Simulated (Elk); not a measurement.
# TiTe (P6_3/mmc) in Elk: a series of runs

Aim: see how the results for TiTe move with the level of theory and the settings. Levels: PBEsol, LDA. Tasks: band structure.

Everything below comes from runs of Elk 11.2.3 (patched build). Logs are shortened: lines on timing, memory, paths and dates and some standing lists are left out, and cuts for length are marked.

## (1) The crystal as given

Symmetry: P6_3/mmc, No. 194, hexagonal system. The conventional cell has a = 3.842 Å, b = 3.842 Å, c = 6.403 Å, α = 90.00°, β = 90.00°, γ = 120.00°. Te (site symmetry -6m2) has 6 Ti at 2.74 Å as nearest neighbours. Ti (site symmetry -3m) is surrounded by 6 Te at 2.74 Å.

## (2) Band structure, PBEsol

Input file elk.in:

```
tasks
  0
  21

xctype
  22

rgkmax
  8.0

gmaxvr
  14.0

lmaxapw
  10

lmaxo
  10

nrmtscf
  1.5

nempty
  8

epspot
  1e-06

epsengy
  1e-05

maxscl
  120

stype
  3

swidth
  0.001837466

tforce
  .true.

plot1d
  8 80
  0.0 0.0 0.0
  0.5 0.0 0.0
  0.3333333333 0.3333333333 0.0
  0.0 0.0 0.0
  0.0 0.0 0.5
  0.5 0.0 0.5
  0.3333333333 0.3333333333 0.5
  0.0 0.0 0.5

sppath
  './'

avec
  7.26032777081 0.00000000000 0.00000000000
  -3.63016388541 6.28762828925 0.00000000000
  0.00000000000 0.00000000000 12.09991637598

atoms
  2
  'Te.in'
  2
  0.6666666667 0.3333333333 0.7500000000   0.000 0.000 0.000
  0.3333333333 0.6666666667 0.2500000000   0.000 0.000 0.000
  'Ti.in'
  2
  0.0000000000 0.0000000000 0.5000000000   0.000 0.000 0.000
  0.0000000000 0.0000000000 0.0000000000   0.000 0.000 0.000

ngridk
  8 8 4
```

Input file Te.in:

```
 'Te'                                       : spsymb
 'tellurium'                                : spname
  -52.0000                                  : spzn
   232600.5708                              : spmass
  0.277350E-06    2.5200    40.9670    600    : rminsp, rmt, rmaxsp, nrmt
  17                                        : nstsp
   1   0   1   2.00000  T                   : nsp, lsp, ksp, occsp, spcore
   2   0   1   2.00000  T
   2   1   1   2.00000  T
   2   1   2   4.00000  T
   3   0   1   2.00000  T
   3   1   1   2.00000  T
   3   1   2   4.00000  T
   3   2   2   4.00000  T
   3   2   3   6.00000  T
   4   0   1   2.00000  T
   4   1   1   2.00000  T
   4   1   2   4.00000  T
   4   2   2   4.00000  F
   4   2   3   6.00000  F
   5   0   1   2.00000  F
   5   1   1   2.00000  F
   5   1   2   2.00000  F
   1                                        : apword
    0.1500   0  F                           : apwe0, apwdm, apwve
   0                                        : nlx
   5                                        : nlorb
   0   2                                    : lorbl, lorbord
    0.1500   0  F                           : lorbe0, lorbdm, lorbve
    0.1500   1  F
   1   2                                    : lorbl, lorbord
    0.1500   0  F                           : lorbe0, lorbdm, lorbve
    0.1500   1  F
   2   2                                    : lorbl, lorbord
    0.1500   0  F                           : lorbe0, lorbdm, lorbve
    0.1500   1  F
   2   2                                    : lorbl, lorbord
    0.1500   0  F                           : lorbe0, lorbdm, lorbve
   -1.5022   0  T
   0   2                                    : lorbl, lorbord
    0.1500   0  F                           : lorbe0, lorbdm, lorbve
   -0.5594   0  T
```

Input file Ti.in:

```
 'Ti'                                       : spsymb
 'titanium'                                 : spname
  -22.0000                                  : spzn
   87256.20317                              : spmass
  0.426401E-06    2.3200    49.1981    500    : rminsp, rmt, rmaxsp, nrmt
   9                                        : nstsp
   1   0   1   2.00000  T                   : nsp, lsp, ksp, occsp, spcore
   2   0   1   2.00000  T
   2   1   1   2.00000  T
   2   1   2   4.00000  T
   3   0   1   2.00000  F
   3   1   1   2.00000  F
   3   1   2   4.00000  F
   3   2   2   2.00000  F
   4   0   1   2.00000  F
   1                                        : apword
    0.1500   0  F                           : apwe0, apwdm, apwve
   0                                        : nlx
   5                                        : nlorb
   0   2                                    : lorbl, lorbord
    0.1500   0  F                           : lorbe0, lorbdm, lorbve
    0.1500   1  F
   1   2                                    : lorbl, lorbord
    0.1500   0  F                           : lorbe0, lorbdm, lorbve
    0.1500   1  F
   2   2                                    : lorbl, lorbord
    0.1500   0  F                           : lorbe0, lorbdm, lorbve
    0.1500   1  F
   0   2                                    : lorbl, lorbord
    0.1500   0  F                           : lorbe0, lorbdm, lorbve
   -2.2872   0  T
   1   2                                    : lorbl, lorbord
    0.1500   0  F                           : lorbe0, lorbdm, lorbve
   -1.4164   0  T
```

Potentials or basis: APW+lo.

Launch:

```console
OMP_NUM_THREADS=4 elk
```

INFO.OUT:

```text
┌─────────────────────────┐
│ Elk code version 11.2.3 │
└─────────────────────────┘

All units are atomic (Hartree, Bohr, etc.)

┌─────────────────────────────────────────────────┐
│ Ground-state run starting from atomic densities │
└─────────────────────────────────────────────────┘

Lattice vectors :
   7.260327771       0.000000000       0.000000000
  -3.630163885       6.287628289       0.000000000
   0.000000000       0.000000000       12.09991638

Reciprocal lattice vectors :
  0.8654134504      0.4996466886      -0.000000000
   0.000000000      0.9992933771       0.000000000
   0.000000000      -0.000000000      0.5192751017

Unit cell volume      :    552.3641141
Brillouin zone volume :   0.4490701099

Muffin-tin inner radius fraction :   0.1000000000E-01

Nuclei treated as point charges

Species : 1 (Te)
 parameters loaded from : Te.in
 name : tellurium
 nuclear charge    :   -52.00000000
 electronic charge :    52.00000000
 atomic mass :    232600.5708
 muffin-tin radius :    2.520000000
 number of radial points in muffin-tin :    897
 inner part over the whole radius :   0.9849906413E-02
 number on inner part of muffin-tin    :    645
 approximate nuclear radius :   0.8944870508E-04
 number of mesh points to nuclear radius :    338
 atomic positions (lattice), magnetic fields (Cartesian) :
  1 :   0.16666667  0.33333333  0.25000000    0.00000000  0.00000000  0.00000000
  2 :  -0.16666667 -0.33333333 -0.25000000    0.00000000  0.00000000  0.00000000

Species : 2 (Ti)
 parameters loaded from : Ti.in
 name : titanium
 nuclear charge    :   -22.00000000
 electronic charge :    22.00000000
 atomic mass :    87256.20317
 muffin-tin radius :    2.320000000
 number of radial points in muffin-tin :    749
 inner part over the whole radius :   0.9882118917E-02
 number on inner part of muffin-tin    :    532
 approximate nuclear radius :   0.6805665174E-04
 number of mesh points to nuclear radius :    258
 atomic positions (lattice), magnetic fields (Cartesian) :
  1 :   0.50000000  0.00000000  0.00000000    0.00000000  0.00000000  0.00000000
  2 :   0.50000000  0.00000000  0.50000000    0.00000000  0.00000000  0.00000000

Total number of atoms per unit cell :    4
Total muffin-tin volume :    238.6787403
 ratio of muffin-tin to unit cell volume :   0.4321039948

Spin treatment :
 spin-unpolarised

Number of Bravais lattice symmetries :   24
Number of crystal symmetries         :   24
Crystal has inversion symmetry
Real symmetric eigensolver will be used

k-point grid :      8     8     4
k-point offset :    0.000000000       0.000000000       0.000000000
k-point set is reduced with full crystal symmetry group
Total number of k-points :       30

Muffin-tin radius times maximum |G+k| :    8.000000000
 using average radius
Maximum |G+k| for APW functions       :    3.305785124
Maximum (1/2)|G+k|²                   :    5.464107643
Maximum |G| for potential and density :    14.00000000
Constant for pseudocharge density :    9
 order of it for each species :   16  16
 order of it for pair densities of each species (exact exchange by exxq0 0: 20) :   14  12
Radial integration step length :    1

G-vector grid sizes :     35    35    54
Number of G-vectors :    25637

Maximum angular momentum used for
 APW functions            :   10
 outer part of muffin-tin :   10
 inner part of muffin-tin :    2

Total nuclear charge    :   -148.0000000
Total core charge       :    92.00000000
Total valence charge    :    56.00000000
Total excess charge     :    0.000000000
Total electronic charge :    148.0000000

Effective Wigner radius, rₛ :   0.9622583986

Number of empty states         :     32
Total number of valence states :     61
Total number of core states    :     92

Third-order local-orbitals added for an l without core states : T
Total number of local-orbitals :     66

Exchange-correlation functional :     22     0     0
 PBEsol, Phys. Rev. Lett. 100, 136406 (2008)
 gradient requirement :    1
 generalised gradient approximation (GGA)

Smearing type :    3
[... 16 lines left out ...]

Energies :
 Fermi                       :     0.22273389649046
 sum of occupied eigenvalues :     -9250.4887831370
 electron kinetic            :      16086.386272868
 core electron kinetic       :      15615.995762287
 Coulomb                     :     -30952.304196502
 Coulomb potential           :     -24763.731421907
 nuclear-nuclear             :     -1652.8945369590
 electron-nuclear            :     -33870.863425498
 Madelung                    :     -18570.438485548
 xc potential                :     -573.14363409770
 exchange                    :     -420.46364334054
 correlation                 :     -8.6014834815046
 electron entropic           :    -0.12512360536044E-02
 total energy                :     -15294.984301692

Density of states at Fermi energy :    112.2966995
 (states/Hartree/unit cell)
[... 6 lines left out ...]
Charges :
 core                        :    92.00000000
 valence                     :    56.00000000
 interstitial                :    7.629876948
 muffin-tins (core leakage)
  species : 1 (Te)
   atom 1                    :    49.81063118     (  0.6744653119E-03)
   atom 2                    :    49.81063118     (  0.6744653119E-03)
  species : 2 (Ti)
   atom 1                    :    20.37443035     ( -0.7499901020E-06)
   atom 2                    :    20.37443035     ( -0.7499901020E-06)
 total in muffin-tins        :    140.3701231
 total calculated charge     :    147.9986601
 total charge                :    148.0000000
 error                       :   0.1339929558E-02

┌─────────────────┐
│ Loop number : 2 │
└─────────────────┘

Energies :
 Fermi                       :     0.22412889890529
 sum of occupied eigenvalues :     -9250.3953239653
 electron kinetic            :      16086.079738302
 core electron kinetic       :      15615.771961780
 Coulomb                     :     -30952.364174700
 Coulomb potential           :     -24763.688971787
 nuclear-nuclear             :     -1652.8945369590
 electron-nuclear            :     -33871.020874129
 Madelung                    :     -18570.519688807
 xc potential                :     -572.78609048050
 exchange                    :     -420.46462118126
 correlation                 :     -8.6014828487167
 electron entropic           :    -0.12511375705242E-02
 total energy                :     -15295.351791566

Density of states at Fermi energy :    112.3657892
 (states/Hartree/unit cell)
[... 6 lines left out ...]
Charges :
 core                        :    92.00000000
 valence                     :    56.00000000
 interstitial                :    7.630535721
 muffin-tins (core leakage)
  species : 1 (Te)
   atom 1                    :    49.81441926     (  0.6738741246E-03)
   atom 2                    :    49.81441926     (  0.6738741246E-03)
  species : 2 (Ti)
   atom 1                    :    20.37031288     ( -0.7499907557E-06)
   atom 2                    :    20.37031288     ( -0.7499907557E-06)
 total in muffin-tins        :    140.3694643
 total calculated charge     :    147.9986612
 total charge                :    148.0000000
 error                       :   0.1338760813E-02

RMS change in Kohn-Sham potential (target) :   0.1448060194     (  0.1000000000E-05)
Absolute change in total energy (target)   :   0.3674898735     (  0.1000000000E-04)

[... 14 loops left out; their totals and residuals stand in TOTENERGY.OUT and RMSDVS.OUT ...]

┌──────────────────┐
│ Loop number : 17 │
└──────────────────┘

Energies :
 Fermi                       :     0.36099413070982
 sum of occupied eigenvalues :     -9234.5638665268
 electron kinetic            :      16090.475256264
 core electron kinetic       :      15616.266722464
 Coulomb                     :     -30955.150248370
 Coulomb potential           :     -24761.209889792
 nuclear-nuclear             :     -1652.8945369590
 electron-nuclear            :     -33878.910691679
 Madelung                    :     -18574.545303474
 xc potential                :     -563.82923299907
 exchange                    :     -420.60133705067
 correlation                 :     -8.6017363590902
 electron entropic           :    -0.12760104763756E-02
 total energy                :     -15293.879341526

Density of states at Fermi energy :    116.3769423
 (states/Hartree/unit cell)
[... 6 lines left out ...]
Charges :
 core                        :    92.00000000
 valence                     :    56.00000000
 interstitial                :    7.565345706
 muffin-tins (core leakage)
  species : 1 (Te)
   atom 1                    :    49.94968488     (  0.6428552846E-03)
   atom 2                    :    49.94968488     (  0.6428552846E-03)
  species : 2 (Ti)
   atom 1                    :    20.26764226     ( -0.7500148111E-06)
   atom 2                    :    20.26764226     ( -0.7500148111E-06)
 total in muffin-tins        :    140.4346543
 total calculated charge     :    147.9987226
 total charge                :    148.0000000
 error                       :   0.1277440279E-02

RMS change in Kohn-Sham potential (target) :   0.2754003281E-08 (  0.1000000000E-05)
Absolute change in total energy (target)   :   0.3272056347E-05 (  0.1000000000E-04)

Convergence targets achieved

┌──────────────────┐
│ Loop number : 18 │
└──────────────────┘

Energies :
 Fermi                       :     0.36099413117387
 sum of occupied eigenvalues :     -9234.5638664569
 electron kinetic            :      16090.475256267
 core electron kinetic       :      15616.266722475
 Coulomb                     :     -30955.150248362
 Coulomb potential           :     -24761.209889775
 nuclear-nuclear             :     -1652.8945369590
 electron-nuclear            :     -33878.910691675
 Madelung                    :     -18574.545303474
 xc potential                :     -563.82923294837
 exchange                    :     -420.60133705149
 correlation                 :     -8.6017363590671
 electron entropic           :    -0.12760104772793E-02
 total energy                :     -15293.879341516

Density of states at Fermi energy :    116.3769424
 (states/Hartree/unit cell)
[... 6 lines left out ...]
Charges :
 core                        :    92.00000000
 valence                     :    56.00000000
 interstitial                :    7.565345704
 muffin-tins (core leakage)
  species : 1 (Te)
   atom 1                    :    49.94968489     (  0.6428552830E-03)
   atom 2                    :    49.94968489     (  0.6428552830E-03)
  species : 2 (Ti)
   atom 1                    :    20.26764226     ( -0.7500148040E-06)
   atom 2                    :    20.26764226     ( -0.7500148040E-06)
 total in muffin-tins        :    140.4346543
 total calculated charge     :    147.9987226
 total charge                :    148.0000000
 error                       :   0.1277440275E-02

┌──────────────────────────────┐
│ Self-consistent loop stopped │
└──────────────────────────────┘

Warning : core states of species 1 leak from the muffin-tin :   0.6428552830E-03

Wrote STATE.OUT

Warning : forces can be off the total's slope at a low rgkmax or by a GGA

Forces :
 species :    1 (Te)
  atom :    1
   Hellmann-Feynman          :    -0.00000000    0.00000000    0.00000000
   IBS                       :     0.00000000   -0.00000000    0.00000000
   total force               :    -0.00000000   -0.00000000    0.00000000
   total magnitude           :     0.00000000
  atom :    2
   Hellmann-Feynman          :    -0.00000000   -0.00000000    0.00000000
   IBS                       :     0.00000000    0.00000000    0.00000000
   total force               :     0.00000000    0.00000000    0.00000000
   total magnitude           :     0.00000000
 species :    2 (Ti)
  atom :    1
   Hellmann-Feynman          :    -0.00000000   -0.00000000    0.00000000
   IBS                       :     0.00000000    0.00000000   -0.00000000
   total force               :    -0.00000000   -0.00000000   -0.00000000
   total magnitude           :     0.00000000
  atom :    2
   Hellmann-Feynman          :    -0.00000000   -0.00000000   -0.00000000
   IBS                       :     0.00000000    0.00000000    0.00000000
   total force               :    -0.00000000   -0.00000000   -0.00000000
   total magnitude           :     0.00000000
```

Wall time 49 s (4 threads of Arm Neoverse V1, shared host); peak memory 0.37 GiB.

Results:

```
Free energy                          : -416167.6580 eV
Band gap along the path              : none (metal or under the smearing width)
Density of states at the Fermi level : 4.28 states/eV per cell
```

Levels at the corners of the path, in eV from the Fermi level:
```
point  band 26  band 27  band 28  band 29  band 30  band 31
    Γ    -0.88    -0.88    -0.58    -0.58    -0.43    -0.43
    M    -3.04    -1.93    -0.09     0.56     0.70     0.81
    K    -4.00    -0.16     0.42     0.42     0.42     0.42
    Γ    -0.88    -0.88    -0.58    -0.58    -0.43    -0.43
    A    -2.91    -0.05    -0.05    -0.05    -0.05     0.28
    L    -3.48    -0.94    -0.94     0.84     0.84     1.07
    H    -3.79    -0.30    -0.30     0.44     0.44     1.25
    A    -2.91    -0.05    -0.05    -0.05    -0.05     0.28
```

Caveat: spin-orbit coupling is left out, which moves the levels of the heavy elements; some core charge leaks from the spheres.

[end of part 1 of 2]
